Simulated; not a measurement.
# BW: the effect of functional

The system is BW.

```xyz
4
Lattice="1.5486 -4.1545 0.0000 1.5486 4.1545 0.0000 0.0000 0.0000 3.0319" Properties=species:S:1:pos:R:3 pbc="T T T"
W     1.5486    2.9529    0.7580
W     1.5486   -2.9529    2.2740
B     1.5486    0.5070    0.7580
B     1.5486   -0.5070    2.2740
```

The cell comes from a database or a generator and needn't be the stable form of this composition.

The cell isn't the ideal one: volume scaled by 0.94.

Alike in all runs:

* Program: an electronic-structure code
* Task: single point
* Potentials or basis: built-in PAW
* k mesh: 9 × 9 × 9
* Occupations: fermi-dirac, width 0.05 eV
* Spin: no spin polarisation

One run gave: pressure 24.0 GPa; largest force 0.19 eV/Å. Which functional did it use?
A. PBEsol
B. r2SCAN
C. LDA

B.

```tsv
functional	cutoff	pressure (GPa)	largest force (eV/Å)
LDA	420 eV (not typed: the program's choice for these potentials)	13.6	0.17
PBEsol	420 eV (not typed: the program's choice for these potentials)	20.5	0.21
r2SCAN	500 eV (not typed: the program's choice for these potentials)	24.0	0.19
```

Caveats: the PAW data sets come from PBE, with cores solved anew for the run's functional, which leaves a small shift of forces and pressure.

Wall times with 4 atoms in the input: PBEsol single point, 4.4 s; LDA single point, 5.7 s; r2SCAN single point, 14 s. They ran on one thread of Intel Xeon at 2.3 GHz. This isn't a like-for-like benchmark. The hosts were shared, so the times are rough. The program was a development build.
